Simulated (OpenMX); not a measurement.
SnSe under changes of volume

One of the cells (26.676 Å³/atom); the others are scaled copies at fixed shape and fractional positions:

```xyz
8
Lattice="11.4200 0.0000 0.0000 0.0000 4.1900 0.0000 0.0000 0.0000 4.4600" Properties=species:S:1:pos:R:3 pbc="T T T"
Sn   10.0153    3.1425    4.0541
Sn    7.1147    1.0475    1.8241
Sn    4.3053    3.1425    2.6359
Sn    1.4047    1.0475    0.4059
Se    7.3431    3.1425    4.3886
Se    9.7869    1.0475    2.1586
Se    1.6331    3.1425    2.3014
Se    4.0769    1.0475    0.0714
```

```yaml
Program: OpenMX 3.8.5
Functional: LDA
Potentials_or_basis: OpenMX 2013 LDA set, Sn7.0-s3p2d2, Se7.0-s3p2d2, fixed grid of 150 × 56 × 60 points
k_mesh: 3 × 7 × 7
Occupations: fermi-dirac, width 0.05 eV
Spin: no spin polarisation
```

| volume (Å³/atom) | energy over the lowest point (meV/atom) | gap on the mesh (eV) | largest force (eV/Å) |
| --- | --- | --- | --- |
| 25.076 | ? | ? | ? |
| 25.609 | 2.09 | 0.65 | 0.540 |
| 26.143 | 0.00 | 0.69 | 0.401 |
| 26.676 | 1.92 | 0.72 | 0.296 |
| 27.210 | 7.47 | 0.75 | 0.218 |
| 27.743 | 16.25 | 0.78 | 0.168 |
| 28.277 | 27.91 | 0.80 | 0.166 |

Task: What does the run at 25.076 Å³/atom give?

Result: Energy over the lowest point 8.70 meV/atom; gap on the mesh 0.59 eV; largest force 0.712 eV/Å.

Worked out: A Birch-Murnaghan fit of order 3 (a polynomial in V^(-2/3)) to the other rows has its minimum at 26.14 Å³/atom with B0 = V·E''(V) = 59 GPa and B' = 4.5 at fixed shape and positions, which overstates the stiffness. It gives 8.70 meV/atom at 25.076 Å³/atom, against the run's 8.70. A straight line through the other rows of the gap, of slope 1.52 eV per unit of ln V, extrapolates to 0.62 eV, against the run's 0.59.

Energies are extrapolated to zero smearing.

Caveats: the basis has few d functions beyond the semicore shells, which can make volumes several per cent too large; spin-orbit coupling is left out, which moves the levels of the heavy elements; an odd mesh through Γ misses points on the zone boundary, where band edges often lie; the basis of atomic orbitals isn't converged, which shifts pressures, moduli and gaps.

Time and hardware: 7 timed runs behind this (LDA single point; inputs of 8 atoms) took 4.6 to 5.9 min of wall time each (median 5.5 min), on one thread of Intel Xeon 6975P-C (Granite Rapids). Launch command: `openmx SnSe.dat -nt 1 > SnSe.std`. The hosts were shared, so the times are rough.
